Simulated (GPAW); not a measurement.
The system is MoP.

```
CELL_PARAMETERS angstrom
3.22300 0.00000 0.00000
-1.61150 2.79120 0.00000
0.00000 0.00000 3.19100
ATOMIC_POSITIONS crystal
Mo 0.00000 0.00000 0.00000
P 0.33333 0.66667 0.50000
```

- Program: GPAW 26.7.0
- Task: relaxation of cell and atoms
- Functional: revPBE
- Potentials or basis: the program's PAW data sets (release 1.2.1) made for this functional
- Cutoff: 600 eV
- Basis: pw
- k mesh: 10 × 10 × 8
- Occupations: fermi-dirac, width 0.05 eV
- Spin: no spin polarisation

At the start: pressure 5.3 GPa; volume 14.35 Å³/atom.

How do energy, volume and symmetry change on relaxing?

Over 6 steps the energy falls by 5.8 meV/atom and the volume is 14.71 Å³/atom (+2.5 %); space group P-6m2 (No. 187, to 0.05 Å).

The path:
```csv
step,energy change (eV),largest force (eV/Å),pressure (GPa),volume (Å³)
1,0.0000,0.0000,5.29,28.71
2,-0.0075,0.0000,2.92,29.00
3,-0.0112,0.0000,0.07,29.38
4,-0.0114,0.0000,-0.05,29.40
5,-0.0116,0.0000,-0.13,29.43
6,-0.0116,0.0000,-0.04,29.42
```

Final structure:
```yaml
crystal:
  lattice:
    - [3.25537, 0.00000, 0.00000]
    - [-1.62769, 2.81924, 0.00000]
    - [0.00000, 0.00000, 3.20529]
  atoms:
    - { symbol: Mo, position: [0.00000, 0.00000, 0.00000] }
    - { symbol: P, position: [0.33333, 0.66667, 0.50000] }
```

Caveat: the real-space grid changes only in steps as the cell moves.

The revPBE cell relaxation behind this (2 atoms in its input) needed 1.7 min (wall time) on one thread of Arm Neoverse V1. The host was shared, so the time is rough.
